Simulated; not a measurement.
Crystal: LuH2.

```
Lu H
1.0
     0.00000    2.51650    2.51650
     2.51650    0.00000    2.51650
     2.51650    2.51650    0.00000
Lu H
1 2
Direct
  0.00000 0.00000 0.00000
  0.75000 0.75000 0.75000
  0.25000 0.25000 0.25000
```

Base run:

| Property | Result |
| --- | --- |
| Program | unnamed code |
| Functional | PBEsol |
| Potentials or basis | all-electron LAPW, scalar-relativistic |
| Cutoff | 234 eV |
| Density cutoff | 937 eV |
| Basis error allowed | 0.002 eV/atom |
| k mesh | 9 × 9 × 9 |
| Occupations | fermi-dirac, width 0.05 eV |
| Spin | no spin polarisation |

Its results: pressure -4.0 GPa.

Question: The run is repeated on the same cell with these changes: functional from PBEsol to r2SCAN. What comes out?

Answer: Pressure -2.2 GPa.

Not every run made on this cell is shown here.

Wall times with 3 atoms in the input: PBEsol band structure, 7 s; r2SCAN band structure, 10 s. They ran on 2 threads of Arm Neoverse V1. The times give a sense of scale, and aren't a controlled comparison. The hosts were shared, and the program was a development build.
